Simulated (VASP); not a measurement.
Write the native input for VASP 6.6.1 that does the following.

```
Task                   : relaxation of cell and atoms
Functional             : PBE
Potentials or basis    : VASP PAW PBE potentials, release 64 (Pt, Te, Se)
Cutoff                 : 600 eV
k mesh                 : 8 × 8 × 5
Occupations            : fermi-dirac, width 0.05 eV
Spin                   : no spin polarisation
Hubbard terms          : Pt d U = 2 eV
Further INCAR settings : ALGO = Normal; EDIFF = 1e-06; IBRION = 2; EDIFFG = -0.01; NSW = 40; ISIF = 3
```

The structure of TePtSe lies in POSCAR:

```
TePtSe
1.0
    3.9076674072      0.0000000000      0.0000000000
   -1.9538337036      3.3841392442      0.0000000000
    0.0000000000      0.0000000000      5.3424144800
Pt Te Se
1 1 1
Direct
    0.3333333333      0.6666666667      0.9924856600
    0.0000000000      0.0000000000      0.2526146700
    0.6666666667      0.3333333333      0.7548986700
```

The cell comes from a database or a generator and needn't be the stable form of this composition.

The input as run:

INCAR

```
ALGO = Normal ; EDIFF = 1E-6
EDIFFG = -0.01 ; ENCUT = 600
GGA = PE ; IBRION = 2
ISIF = 3 ; ISMEAR = -1
LASPH = True ; LCHARG = False
LDAU = True ; LDAUJ = 0 0 0
LDAUL = 2 -1 -1 ; LDAUPRINT = 1
LDAUTYPE = 2 ; LDAUU = 2 0 0
LMAXMIX = 4 ; LREAL = False
LWAVE = False ; NELM = 60
NSW = 40 ; PREC = Accurate
SIGMA = 0.05
```

KPOINTS

```
k-points
0
Gamma
  8 8 5
```

Potentials or basis: VASP PAW PBE potentials, release 64 (Pt, Te, Se).

Command:

```sh
$ cat potpaw_PBE.64/Pt/POTCAR potpaw_PBE.64/Te/POTCAR potpaw_PBE.64/Se/POTCAR > POTCAR
$ mpirun -np 1 vasp_std > vasp.out
```

It gave:

```
Relaxed volume                         : 23.32 Å³/atom
Relaxed cell                           : a = 3.937 Å, b = 3.937 Å, c = 5.213 Å, α = 90.00°, β = 90.00°, γ = 120.00°
Space group after relaxing (to 0.05 Å) : P3m1 (No. 156)
Energy gained by relaxing              : 2.1 meV/atom
Ionic steps                            : 11
Pressure after relaxing                : 0.0 GPa
Largest force after relaxing           : 0.006 eV/Å
Band gap on the k mesh                 : none (metal or under the smearing width)
```

Caveat: U without spin polarisation on a metal has little footing.

It took 2.3 min on 1 thread of Intel(R) Xeon(R) Platinum 8559C (Emerald Rapids), on a shared host, peak memory 0.26 GiB.
